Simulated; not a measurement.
## CaF2 with Li replacing Ca: field gradients at two levels of theory

Cell: a supercell of CaF2 (fluorite type, Fm-3m) built from a Materials Project structure (computed, not necessarily an observed phase), with the ions relaxed around the defect (PBE).

Space group Fm-3m (No. 225); a = 11.0321 Å.

```csv
site,Wyckoff,site symmetry,x,y,z
Li,4a,m-3m,0.0000,0.0000,0.0000
Ca2,24d,m.mm,0.2500,0.2500,0.0000
Ca8,4b,m-3m,0.5000,0.5000,0.5000
F9,32f,.3m,0.3767,0.3767,0.3767
F12,32f,.3m,0.8718,0.6282,0.6282
```

One atom of each set is listed; the run and its k-mesh use a cell of 24 atoms with edges of 7.80, 7.80, 7.80 Å.

First run. Method: Kohn–Sham DFT, PBE, plane waves and PAW, scalar-relativistic, 420 eV cutoff, Γ-centred 3×3×3 k-points, Fermi–Dirac smearing 0.01 eV, cell charge -1.

```json
{"site": "Li", "V_zz (10²¹ V/m²)": "0.00", "η": "–"}
{"site": "Ca2", "V_zz (10²¹ V/m²)": "0.77", "η": "0.57"}
{"site": "F9", "V_zz (10²¹ V/m²)": "-0.088", "η": "0.00"}
{"site": "F12", "V_zz (10²¹ V/m²)": "-0.57", "η": "0.00"}
```

Second run. The same atoms and settings, except that the functional is r2SCAN and the cutoff is 500 eV.

(1) What does the second run give?

## Answers

(1) 

| site | V_zz | η | change of V_zz |
| --- | --- | --- | --- |
| Li | 0.00 | – | 0.00 |
| Ca2 | 0.79 | 0.59 | +0.02 |
| F9 | -0.12 | 0.00 | -0.04 |
| F12 | -0.43 | 0.00 | +0.14 |

The largest change of V_zz is on F12, from -0.57 to -0.43. In per cent, |V_zz| changes by +2 on Ca, -24 on F (all sites that start above 0.5). Other sites without a gradient aren't listed.

The defect repeats with the cell of 24 atoms, so it feels its images: sites between two images don't show the values beside a lone defect, and zeros or small values of η there can come from the images' arrangement. The relaxation keeps the site symmetry m-3m of the start, so the impurity can't leave its site; a start off the site could end lower. A uniform background compensates the cell's charge.
For the second run: The cell keeps the host's lattice, where the r2SCAN pressure is -6 GPa (in a charged cell this depends on the convention for the mean potential).

Timing: of two timed runs behind this (inputs of 24 atoms), the shorter took 30 s of wall time and the longer 32 s, on one thread of Arm Neoverse V2. Launch command: `dft run input.yaml --threads 1 --pin off --max-ram 2560MiB --backend cpu --events-out ev --progress --plain --runs-dir out`. The machines were shared, so the times are rough. The program was a development build.
